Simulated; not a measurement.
## A plane-wave run on PdF4

The input, for the program (plane waves, PAW):

```yaml
crystal:
  lattice:
    - [0.0, 4.581063, 2.889441]
    - [0.0, -4.581063, 2.889441]
    - [4.630146, 0.0, -2.889441]
  atoms:
    - { symbol: F, position: [0.289, 0.025, 0.314] }
    - { symbol: F, position: [0.711, 0.975, 0.686] }
    - { symbol: F, position: [0.725, 0.961, 0.186] }
    - { symbol: F, position: [0.775, 0.539, 0.814] }
    - { symbol: F, position: [0.788, 0.506, 0.316] }
    - { symbol: F, position: [0.19, 0.472, 0.684] }
    - { symbol: F, position: [0.222, 0.44, 0.184] }
    - { symbol: F, position: [0.256, 0.038, 0.816] }
    - { symbol: Pd, position: [0.995, 0.995, 0.0] }
    - { symbol: Pd, position: [0.745, 0.245, 0.5] }
  symmetry: { tolerance: 0.0003 }
kpoints:
  mp_grid: { grid: [6, 6, 6], shift: [0, 0, 0] }
  band_path:
    path:
      - [0.0, 0.0, 0.0]
      - [0.5, -0.5, 0.0]
      - [0.5, -0.5, 0.5]
      - [0.0, 0.0, 0.5]
      - [0.0, 0.0, 0.0]
      - [-0.44681644, -0.44681644, 0.44681644]
      - [0.44681644, -0.55318356, 0.55318356]
      - [0.5, -0.5, 0.5]
      - [0.5, -0.5, 0.0]
      - [0.25209746, -0.74790254, 0.24790254]
      - [-0.25209746, -0.25209746, 0.75209746]
    npoints: 6
magnetization:
  spin_polarized: false
scf:
  occupations: { method: fermi_dirac }
  lower_state_search: "off"
  max_iter: 200
hamiltonian:
  pseudopotentials: { kind: paw }
  xc: pbe
basis:
  ecutwfc: 420
  fft_grid_basis: typed
output:
  forces: true
  stress: true
  eigenvalues: true
  bader: true
  populations: true
  elf: true
  write_potential: true
  volumetric_format: npy
  dos:
    e_range: [-12, 8]
    de: 0.05
    projected: { site_lists: { F: [F], Pd: [Pd] } }
checkpoint:
  read: saved_state
```

The run starts from an earlier solution of this cell. 

Output (shortened):

```
Pseudopotentials: kind: paw
Pseudopotential: F, paw, valence charge 7, recommended cutoff 420 eV (normal), F.paw
Pseudopotential: Pd, paw, valence charge 18, recommended cutoff 420 eV (normal), Pd.paw
Functional definition: PBE
  exchange = pbe_x(kappa = kappa, mu = beta*pi^2/3)
  correlation = pbe_c(beta = beta)
Crystal: 10 atoms, lattice volume = 122.576 Å³
Basis set: ecut = 420 eV, 2377 PW (Γ), exchange–correlation on 80×80×80 points (8 copies of the dense FFT grid, shifted against one another)
Bands: 56, of which v1, the nominal top of the filled ones, is band 46 counted from 1 (45 counted from 0)
Symmetry: 4 space group operations
Space group: Fdd2 (ITA 43), of the structure as read, at distance tolerance 1.5e-3 Å
k-points: 46 of 216 (time reversal used)
Initial density: read from a saved state, or passed on in memory by an earlier SCF of this step, an earlier step, the calling program or the single point that the run made first
Functional: x = pbe(κ = 0.804, μ = 0.2195), c = pbe(β = 0.0667)
SCF iter   1: F=—  Δρ=2.51e-3  dr2=1.54e-3
SCF iter   2: F=—  Δρ=1.31e-3  dr2=4.14e-4
SCF iter   3: F=—  Δρ=6.95e-4  dr2=1.85e-4
SCF iter   4: F=—  Δρ=1.81e-4  dr2=3.55e-5
SCF iter   5: F=—  Δρ=1.07e-4  dr2=6.43e-6
SCF iter   6: F=—  Δρ=1.63e-5  dr2=2.96e-7
SCF iter   7: F=-20401.5293 eV  Δρ=4.20e-6  dr2=1.44e-8
Free energy (F): -20401.5293 eV
Harris-Foulkes:  -20401.5293 eV  (|F-HF|=1.53e-8)
Internal energy: -20401.5070 eV  (E = F + TS)
E sigma→0 (E₀):  -20401.5182 eV
Entropy (-TS):   -0.0223 eV (-2.229 meV/atom)
Fermi energy:    4.4344 eV
--- Per-component energies (eV) ---
  E_band       = -1135.3582
  E_kinetic    = 2649.3134
  E_local      = -10809.8360  (includes V_loc(G=0)·N_el)
  E_nonlocal   = 1020.4424
  E_hartree    = 4201.4416
  E_xc         = -965.5189
  E_vxc        = -1228.0029  (∫ρ·V_xc dr)
  E_paw        = -9094.1023  (= ΣΔE_a)
  E_vpaw       = -1170.1698  (= ΣTr[D̂ρ^β])
  E_aug_tail   = 0.0168  (compensation charges beyond the density's cutoff)
  E_ewald      = -7403.2639
  E_smearing   = -0.0223  (= −TS)
--- Forces (eV/Å), atoms counted from 1 ---
  atom   1  F      0.8525     0.6103    -1.0944
  atom   2  F     -0.8525    -0.6103    -1.0944
  atom   3  F     -0.8525     0.6103    -1.0944
  atom   4  F      0.8525    -0.6103    -1.0944
  atom   5  F      0.4442     0.4413    -1.0962
  atom   6  F     -0.4442    -0.4413    -1.0962
  atom   7  F     -0.4442     0.4413    -1.0962
  atom   8  F      0.4442    -0.4413    -1.0962
  atom   9  Pd     0.0000     0.0000     4.3811
  atom  10  Pd     0.0000     0.0000     4.3811
--- Stress (GPa, compression-positive) ---
        9.9122       0.0000       0.0000
        0.0000       7.3308       0.0000
        0.0000       0.0000       0.2521
  P = ⅓ Tr σ = 5.8317 GPa (58.317 kbar)
--- Löwdin populations: 10 sites ---
  site symbol       q [e]
     0      F      7.4734
     1      F      7.4734
     2      F      7.4734
     3      F      7.4734
     4      F      7.4365
     5      F      7.4365
     6      F      7.4365
     7      F      7.4365
     8     Pd     15.8881
     9     Pd     15.8881
  spilling = 0.0063 (of n_electrons = 92.0000)
--- Bader charges: 10 sites ---
  site symbol  charge [e]  shift [e]
     0      F     -0.4758     0.0042
     1      F     -0.4758     0.0042
     2      F     -0.4758     0.0042
     3      F     -0.4758     0.0042
     4      F     -0.4254     0.0020
     5      F     -0.4254     0.0020
     6      F     -0.4254     0.0020
     7      F     -0.4254     0.0020
     8     Pd      1.8024     0.0124
     9     Pd      1.8024     0.0124
```

Absolute energies hang on the potentials; compare differences alone.

Origin: a database entry at a rescaled volume. Caveats: forces this large suggest misplaced atoms in the database entry; atoms or cell far from equilibrium.

The run behind this (10 atoms in its input) needed 1.7 min of wall time on one thread (processor not recorded). The program was a development build.
